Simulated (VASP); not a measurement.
A run of VASP 6.6.1 is set up as follows.

INCAR

```
  PREC = Accurate
  ENCUT = 520
  EDIFF = 1E-7
  ISMEAR = -1
  SIGMA = 0.05
  LREAL = F
  LASPH = T
  NELM = 60
  ALGO = Normal
  ISIF = 2
  LWAVE = F
  LCHARG = F
  GGA = PE
  NBANDS = 15
```

KPOINTS

```
Automatic mesh
0
Gamma
  9 9 9
```

Contents of POSCAR:

```
YN
1.0
    0.0000000000      2.4385000000      2.4385000000
    2.4385000000      0.0000000000      2.4385000000
    2.4385000000      2.4385000000      0.0000000000
Y N
1 1
Direct
    0.0119270000     -0.0177810000      0.0177320000
    0.4902740000      0.5050990000      0.5082670000
```

Potentials or basis: VASP PAW PBE potentials, release 64 (Y_sv, N).

The run is started by

```bash
$ cat potpaw_PBE.64/Y_sv/POTCAR potpaw_PBE.64/N/POTCAR > POTCAR
$ mpirun -np 1 vasp_std > vasp.out
```

Question: Estimate the largest force.

Answer: 0.162 eV/Å.

Question: Estimate the band gap on the k mesh.

Answer: 0.34 eV, indirect (least direct gap 0.70 eV).

Question: What does it give for the pressure?

Answer: 3.0 GPa.

Forces in eV/Å, atoms in the order of the input:
```
Y    0.053 -0.153  0.005
N   -0.053  0.153 -0.005
```

Caveat: an odd mesh through Γ misses points on the zone boundary, where band edges often lie.

The PBE single point behind this (2 atoms in its input) took 4.6 min of wall time on one MPI rank of AMD EPYC 7R43 (Zen 3). The host was shared, so the time is rough.
